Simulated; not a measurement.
Cu3Au: stiffness from a series of strains

```
CELL_PARAMETERS angstrom
3.74000 0.00000 0.00000
0.00000 3.74000 0.00000
0.00000 0.00000 3.74000
ATOMIC_POSITIONS crystal
Cu 0.00000 0.50000 0.50000
Cu 0.50000 0.00000 0.50000
Cu 0.50000 0.50000 0.00000
Au 0.00000 0.00000 0.00000
```

Atom numbers follow the list: Cu1, Cu2, Cu3, Au4.

The cell comes from COD entry 9013496, which wasn't checked; take it as a given geometry.

Spin–orbit coupling is left out, though it moves levels of the heavy atoms by tenths of an eV or more.

The calculation used DFT, LDA, all-electron LAPW, scalar-relativistic.

The runs use a Γ-centred 9×9×9 k mesh, Fermi–Dirac smearing of 0.08 eV, basis error target 1 meV/atom, no spin polarisation.

The strain is applied along the Cartesian axes of the cell as listed (the other components stay zero). Fractional coordinates are held (clamped ions).

σ is the change of stress from the unstrained cell, whose pressure is -9.12 GPa (positive in compression); in σ tension is positive, so slopes are stress–strain coefficients at that pressure. In a metal the k mesh adds noise.

Only quantities that a quadratic follows smoothly over the whole series are listed; rougher ones are left out.

```csv
εzz,σzz (GPa),σxx (GPa)
-0.0200,-4.05,-2.56
0.0000,0.00,0.00
0.0100,1.86,1.12
0.0200,3.59,2.16
```

(1) Fit the series and read off the stiffness at zero strain.

(2) One run, at εzz = -0.0100, is withheld. Predict its row.

## Answers

(1) Least-squares fits y = p0 + p1 x + p2 x² to the rows give σzz (GPa): p1 = 191, p2 = -580; σxx (GPa): p1 = 118, p2 = -490. So C11 = 191 GPa and C12 = 118 GPa, which gives B = (C11 + 2 C12)/3 = 142 GPa.

(2) The fits give -1.97, -1.23; the run gave -1.98, -1.22.

Timing: 5 timed runs behind this (inputs of 4 atoms) took 97 s to 2.9 min of wall time each (median 2.6 min), on one thread of Arm Neoverse V1 or Arm Neoverse V2. Launch command: `dft run input.yaml --threads 1 --pin off --max-ram 4096MiB --backend cpu --events-out ev --progress --plain --runs-dir out`. The hosts were shared, so the times are rough. The program was a development build.
